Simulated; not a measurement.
# NiF2: two electronic states of one cell

An SCF can end in more than one state. Here NiF2, a database structure at a slightly changed volume, is run from each state found earlier: which lies lowest, and what else changes?

All numbers below are computed with an electronic-structure code (DFT, r2SCAN, with U_eff = 3.38 eV on Ni d, plane waves, PAW).

## (1) The cell

It takes space group P4_2/mnm (No. 136, tetragonal). Conventional cell: a = 4.709 Å, b = 4.709 Å, c = 3.123 Å, α = 90.00°, β = 90.00°, γ = 90.00°. Ni (site symmetry mmm) has 6 F at 2.01 to 2.04 Å as nearest neighbours. F (site symmetry m2m) is surrounded by 3 Ni at 2.01 to 2.04 Å.

The coordinates stand in the input below.

The states: A, Ni1 up, Ni2 down, Ni3 up, Ni4 down (collinear spin); B, Ni1 down, Ni2 down, Ni3 up, Ni4 up (collinear spin). Each run reads its own saved solution as saved_state.

## (2) Run from state A

Contents of input.yaml:

```yaml
crystal:
  lattice:
    - [9.41867704, 0.0, 0.0]
    - [0.0, 4.70933852, 0.0]
    - [0.0, 0.0, 3.12254682]
  atoms:
    - { symbol: Ni, position: [0.0, 0.0, 0.0], spin: 2.0 }
    - { symbol: Ni, position: [0.5, 0.0, 0.0], spin: -2.0 }
    - { symbol: Ni, position: [0.25, 0.5, 0.5], spin: 2.0 }
    - { symbol: Ni, position: [0.75, 0.5, 0.5], spin: -2.0 }
    - { symbol: F, position: [0.151, 0.302, 0.0] }
    - { symbol: F, position: [0.651, 0.302, 0.0] }
    - { symbol: F, position: [0.099, 0.802, 0.5] }
    - { symbol: F, position: [0.599, 0.802, 0.5] }
    - { symbol: F, position: [0.349, 0.698, 0.0] }
    - { symbol: F, position: [0.849, 0.698, 0.0] }
    - { symbol: F, position: [0.401, 0.198, 0.5] }
    - { symbol: F, position: [0.901, 0.198, 0.5] }
kpoints:
  mp_grid: { grid: [2, 4, 6], shift: [0, 0, 0] }
magnetization:
  spin_polarized: true
scf:
  occupations: { method: fermi_dirac }
  lower_state_search: "off"
  max_iter: 200
hamiltonian:
  pseudopotentials: { kind: paw }
  xc: r2scan
  hubbard:
    projectors: all-electron-ortho-atomic
    sites: [{ species: Ni, l: d, u_eff: 3.38 }]
basis:
  ecutwfc: 500
  fft_grid_basis: typed
output:
  forces: true
  stress: true
  eigenvalues: true
  bader: true
  populations: true
  elf: true
  write_potential: true
  volumetric_format: npy
  dos:
    e_range: [-12, 8]
    de: 0.05
    projected: { site_lists: { F: [F], Ni: [Ni] } }
  write_density: true
checkpoint:
  read: saved_state
```

On the command line:

```console
$ dft run input.yaml --threads 2 --pin off --max-ram 5120MiB --backend cpu --events-out ev --progress --plain --runs-dir out
```

Standard output, shortened:

```text
Warning: RAYON_NUM_THREADS=2 ignored (pool sized by the plan → 2); use --threads N
Ni: projections on atomic orbitals take those of the free atom [Ne] 3s2 3p6 3d8 4s2, of charge +0.00 (hamiltonian.pseudopotentials.projection_atoms); the dataset's partial waves leave at most 1.6e-6 of an orbital's norm unspanned inside its sphere
F: projections on atomic orbitals take those of the free atom [He] 2s2 2p5, of charge +0.00 (hamiltonian.pseudopotentials.projection_atoms); the dataset's partial waves leave at most 1.6e-8 of an orbital's norm unspanned inside its sphere
[...]
Pseudopotentials: kind: paw
Pseudopotential: Ni, paw, valence charge 18, recommended cutoff 500 eV (meta_gga), Ni.paw
Pseudopotential: F, paw, valence charge 7, recommended cutoff 500 eV (meta_gga), F.paw
Functional definition: r2SCAN
[...]
Crystal: 12 atoms, lattice volume = 138.503 Å³
Basis set: ecut = 500 eV, 3529 PW (Γ), exchange–correlation on 288×144×96 points (64 copies of the dense FFT grid, shifted against one another)
Bands: 82, of which v1, the nominal top of the filled ones, is band 64 counted from 1 (63 counted from 0)
Symmetry: 4 space group operations
Space group: Pmn21 (ITA 31), of the structure as read, at distance tolerance 5.2e-5 Å
Magnetic group: BNS 31.129 (UNI 227), of the structure as read, at distance tolerance 5.2e-5 Å
k-points: 24 of 48 (time reversal used)
[...]
  atom   6  F      0.11836991     0.11560730     0.00000000
  atom   7  F     -0.11836968     0.11560663     0.00000000
  atom   8  F     -0.11836991     0.11560730     0.00000000
[...]
--- Stress (GPa, compression-positive) ---
       -3.412623       0.000000       0.000000
        0.000000      -3.412572       0.000000
        0.000000       0.000000      -4.881463
  P = ⅓ Tr σ = -3.9022 GPa (-39.022 kbar)
--- Band table (eV; the first three rows and the last of 48) ---
[...]
Occupation matrices written to <dir>
--- Löwdin populations: 12 sites ---
  site symbol       q [e]    m [muB]
     0     Ni     16.5600     1.8047
     1     Ni     16.5600    -1.8047
     2     Ni     16.5600     1.8047
     3     Ni     16.5600    -1.8047
     4      F      7.6734     0.0904
     5      F      7.6734    -0.0904
     6      F      7.6734     0.0904
     7      F      7.6734    -0.0904
     8      F      7.6718     0.0313
     9      F      7.6718    -0.0313
    10      F      7.6718    -0.0313
    11      F      7.6718     0.0313
  spilling = 0.002961 (of n_electrons = 128.000000)
--- Bader charges: 12 sites ---
  site symbol  charge [e]  shift [e]    m [muB]
     0     Ni      1.5245     0.0055     1.8274
     1     Ni      1.5245     0.0055    -1.8274
     2     Ni      1.5245     0.0055     1.8274
     3     Ni      1.5245     0.0055    -1.8274
     4      F     -0.7628     0.0027     0.0790
     5      F     -0.7628     0.0027    -0.0790
     6      F     -0.7628     0.0027     0.0790
     7      F     -0.7628     0.0027    -0.0790
     8      F     -0.7617     0.0027     0.0292
     9      F     -0.7617     0.0027    -0.0292
    10      F     -0.7617     0.0027    -0.0292
    11      F     -0.7617     0.0027     0.0292
  estimated error of the sums over rays = 2.0e-4 e
```

Wall time 2.9 min (2 threads of Intel Xeon Platinum 8259CL at 2.50GHz (Skylake/Cascade Lake), shared host); peak memory 1.1 GiB.

## (3) State A: levels and charges

States per cell by energy window, from dos.tsv and pdos.tsv (tetrahedra; eV from the Fermi level):

| from | to | total | up | down | F p | Ni d |
| --- | --- | --- | --- | --- | --- | --- |
| -9.0 | -8.0 | 3.12 | 1.56 | 1.56 | 1.62 | 1.34 |
| -8.0 | -7.0 | 9.92 | 4.96 | 4.96 | 5.95 | 3.49 |
| -7.0 | -6.0 | 11.07 | 5.52 | 5.52 | 7.77 | 2.92 |
| -6.0 | -5.0 | 16.18 | 8.08 | 8.08 | 11.54 | 4.40 |
| -5.0 | -4.0 | 17.07 | 8.54 | 8.54 | 9.26 | 7.65 |
| -4.0 | -3.0 | 18.03 | 9.02 | 9.02 | 7.55 | 10.30 |
| -3.0 | -2.0 | 4.66 | 2.32 | 2.32 | 2.19 | 2.43 |
| -2.0 | -1.0 | 0.00 | 0.00 | 0.00 | 0.00 | 0.00 |
| -1.0 | 0.0 | 0.00 | 0.00 | 0.00 | 0.00 | 0.00 |
| 0.0 | 1.0 | 0.00 | 0.00 | 0.00 | 0.00 | 0.00 |
| 1.0 | 2.0 | 0.00 | 0.00 | 0.00 | 0.00 | 0.00 |
| 2.0 | 3.0 | 3.30 | 1.65 | 1.65 | 0.15 | 2.98 |
| 3.0 | 4.0 | 4.87 | 2.44 | 2.44 | 0.49 | 4.12 |
| 4.0 | 5.0 | 0.60 | 0.30 | 0.30 | 0.06 | 0.04 |
| 5.0 | 6.0 | 1.13 | 0.57 | 0.57 | 0.13 | 0.03 |

On the mesh the valence top lies at -2.70 eV and the conduction bottom at 2.73 eV on this scale.

Gathered by element (positive charge: electrons given up): Löwdin charges also hold the electrons that the projection spills.

| element | atoms | Bader charge (e) | Bader volume (Å³) | Löwdin charge (e) | Bader moment, size (μB) |
| --- | --- | --- | --- | --- | --- |
| Ni | 4 | +1.52 | 9.1 | +1.44 | 1.83 |
| F | 8 | -0.76 | 12.8 | -0.67 | 0.03 to 0.08 |

The Löwdin projection spills 0.3 % of the electrons and depends on the orbitals chosen; where it disagrees with Bader's partition, neither is an observable.

Occupation eigenvalues of the Hubbard shells:

| atom | shell | spin | eigenvalues |
| --- | --- | --- | --- |
| Ni1 | d | up | 1.00 1.00 1.00 1.00 1.00 |
| Ni1 | d | down | 0.09 0.09 1.00 1.00 1.00 |
| Ni2 | d | up | 0.09 0.09 1.00 1.00 1.00 |
| Ni2 | d | down | 1.00 1.00 1.00 1.00 1.00 |
| Ni3 | d | up | 1.00 1.00 1.00 1.00 1.00 |
| Ni3 | d | down | 0.09 0.09 1.00 1.00 1.00 |
| Ni4 | d | up | 0.09 0.09 1.00 1.00 1.00 |
| Ni4 | d | down | 1.00 1.00 1.00 1.00 1.00 |

The main site moments: Ni1 up, Ni2 down, Ni3 up, Ni4 down.

## (4) State B: the run

input.yaml: that of step 2 with these lines changed.

```diff
@@ -6,6 +6,6 @@
   atoms:
-    - { symbol: Ni, position: [0.0, 0.0, 0.0], spin: 2.0 }
-    - { symbol: Ni, position: [0.5, 0.0, 0.0], spin: -2.0 }
-    - { symbol: Ni, position: [0.25, 0.5, 0.5], spin: 2.0 }
-    - { symbol: Ni, position: [0.75, 0.5, 0.5], spin: -2.0 }
+    - { symbol: Ni, position: [0.0, 0.0, 0.0] }
+    - { symbol: Ni, position: [0.5, 0.0, 0.0] }
+    - { symbol: Ni, position: [0.25, 0.5, 0.5] }
+    - { symbol: Ni, position: [0.75, 0.5, 0.5] }
     - { symbol: F, position: [0.151, 0.302, 0.0] }
@@ -18,4 +18,19 @@
     - { symbol: F, position: [0.901, 0.198, 0.5] }
+  symmetry: { detect: false, time_reversal: true }
 kpoints:
   mp_grid: { grid: [2, 4, 6], shift: [0, 0, 0] }
+  band_path:
+    path:
+      - [0.0, 0.0, 0.0]
+      - [0.0, 0.5, 0.0]
+      - [1.0, 0.5, 0.0]
+      - [0.0, 0.0, 0.0]
+      - [0.0, 0.0, 0.5]
+      - [0.0, 0.5, 0.5]
+      - [1.0, 0.5, 0.5]
+      - [0.0, 0.0, 0.5]
+      - [0.0, 0.5, 0.0]
+      - [0.0, 0.5, 0.5]
+      - [1.0, 0.5, 0.0]
+    npoints: 7
 magnetization:
```

On the command line:

```console
$ dft run input.yaml --threads 2 --pin off --max-ram 5120MiB --backend cpu --events-out ev --progress --plain --runs-dir out
```

Standard output, shortened:

```text
Warning: RAYON_NUM_THREADS=2 ignored (pool sized by the plan → 2); use --threads N
Ni: projections on atomic orbitals take those of the free atom [Ne] 3s2 3p6 3d8 4s2, of charge +0.00 (hamiltonian.pseudopotentials.projection_atoms); the dataset's partial waves leave at most 1.6e-6 of an orbital's norm unspanned inside its sphere
F: projections on atomic orbitals take those of the free atom [He] 2s2 2p5, of charge +0.00 (hamiltonian.pseudopotentials.projection_atoms); the dataset's partial waves leave at most 1.6e-8 of an orbital's norm unspanned inside its sphere
band count auto-derived: 80 (N_el = 128.0; filled up to band 64; 77 by the electrons, moments and atoms)
[...]
[... 4 set-up lines as earlier in the session ...]
[...]
     2     Ni     16.5620     1.7988
     3     Ni     16.5620     1.7988
     4      F      7.6717     0.0304
     5      F      7.6717     0.0304
     6      F      7.6717    -0.0304
     7      F      7.6717    -0.0304
     8      F      7.6717     0.0304
     9      F      7.6717     0.0304
    10      F      7.6717    -0.0304
    11      F      7.6717    -0.0304
  spilling = 0.002954 (of n_electrons = 128.000000)
--- Bader charges: 12 sites ---
  site symbol  charge [e]  shift [e]    m [muB]
     0     Ni      1.5230     0.0055    -1.8192
     1     Ni      1.5230     0.0055    -1.8192
     2     Ni      1.5230     0.0055     1.8192
     3     Ni      1.5230     0.0055     1.8192
     4      F     -0.7615     0.0027     0.0274
     5      F     -0.7615     0.0027     0.0274
     6      F     -0.7615     0.0027    -0.0274
     7      F     -0.7615     0.0027    -0.0274
     8      F     -0.7615     0.0027     0.0274
     9      F     -0.7615     0.0027     0.0274
    10      F     -0.7615     0.0027    -0.0274
    11      F     -0.7615     0.0027    -0.0274
  estimated error of the sums over rays = 2.0e-4 e
```

Run time: 4.4 min. Hardware: 2 threads of Intel Xeon Platinum 8259CL at 2.50GHz (Skylake/Cascade Lake), shared host; peak memory 2 GiB.

## (5) What state B looks like

Counts of states in windows (eV from the Fermi level; tetrahedra), total and projected:

| from | to | total | up | down | F p | Ni d |
| --- | --- | --- | --- | --- | --- | --- |
| -9.0 | -8.0 | 2.29 | 1.14 | 1.14 | 1.30 | 0.85 |
| -8.0 | -7.0 | 11.77 | 5.88 | 5.88 | 6.75 | 4.49 |
| -7.0 | -6.0 | 10.38 | 5.19 | 5.19 | 7.47 | 2.58 |
| -6.0 | -5.0 | 16.12 | 8.07 | 8.07 | 11.85 | 4.05 |
| -5.0 | -4.0 | 16.88 | 8.45 | 8.45 | 8.48 | 8.25 |
| -4.0 | -3.0 | 19.60 | 9.80 | 9.80 | 8.70 | 10.73 |
| -3.0 | -2.0 | 2.95 | 1.47 | 1.47 | 1.32 | 1.60 |
| -2.0 | -1.0 | 0.00 | 0.00 | 0.00 | 0.00 | 0.00 |
| -1.0 | 0.0 | 0.00 | 0.00 | 0.00 | 0.00 | 0.00 |
| 0.0 | 1.0 | 0.00 | 0.00 | 0.00 | 0.00 | 0.00 |
| 1.0 | 2.0 | 0.00 | 0.00 | 0.00 | 0.00 | 0.00 |
| 2.0 | 3.0 | 2.83 | 1.42 | 1.42 | 0.16 | 2.50 |
| 3.0 | 4.0 | 5.34 | 2.68 | 2.67 | 0.49 | 4.60 |
| 4.0 | 5.0 | 0.62 | 0.31 | 0.31 | 0.06 | 0.03 |
| 5.0 | 6.0 | 1.12 | 0.56 | 0.56 | 0.13 | 0.03 |

On the mesh the valence top lies at -2.71 eV and the conduction bottom at 2.67 eV on this scale.

By element, from the tables in the log (a charge is positive for electrons lost): Löwdin charges also hold the electrons that the projection spills.

| element | atoms | Bader charge (e) | Bader volume (Å³) | Löwdin charge (e) | Bader moment, size (μB) |
| --- | --- | --- | --- | --- | --- |
| Ni | 4 | +1.52 | 9.1 | +1.44 | 1.82 |
| F | 8 | -0.76 | 12.8 | -0.67 | 0.03 |

Löwdin charges rest on a small set of atomic orbitals that misses 0.3 % of the electrons, so they need not add up to the cell's charge and can differ from Bader's even in sign.

Occupation eigenvalues of the Hubbard shells:

| atom | shell | spin | eigenvalues |
| --- | --- | --- | --- |
| Ni1 | d | up | 0.09 0.09 1.00 1.00 1.00 |
| Ni1 | d | down | 1.00 1.00 1.00 1.00 1.00 |
| Ni2 | d | up | 0.09 0.09 1.00 1.00 1.00 |
| Ni2 | d | down | 1.00 1.00 1.00 1.00 1.00 |
| Ni3 | d | up | 1.00 1.00 1.00 1.00 1.00 |
| Ni3 | d | down | 0.09 0.09 1.00 1.00 1.00 |
| Ni4 | d | up | 1.00 1.00 1.00 1.00 1.00 |
| Ni4 | d | down | 0.09 0.09 1.00 1.00 1.00 |

The main site moments: Ni1 down, Ni2 down, Ni3 up, Ni4 up.

## (6) Results

| state | free energy (meV/atom) | largest site moment (μB) | size of the net moment (μB/cell) | gap (eV) | pressure (GPa) | largest force (eV/Å) | SCF cycles |
| --- | --- | --- | --- | --- | --- | --- | --- |
| A | 2.4 | 1.77 | 0.00 | 5.43 | -3.9 | 0.17 | 14 |
| B | 0.0 | 1.77 | 0.00 | 5.38 | -4.0 | 0.14 | 12 |

What this shows: State B wins by 2.4 meV per atom over A. Gaps that take in a band path and gaps read on the mesh alone aren't sampled alike. Every run converged, so convergence alone does not show that a state is the lowest.

Limits of this run: gaps of Fe, Co and Ni magnets can come out low on these datasets.
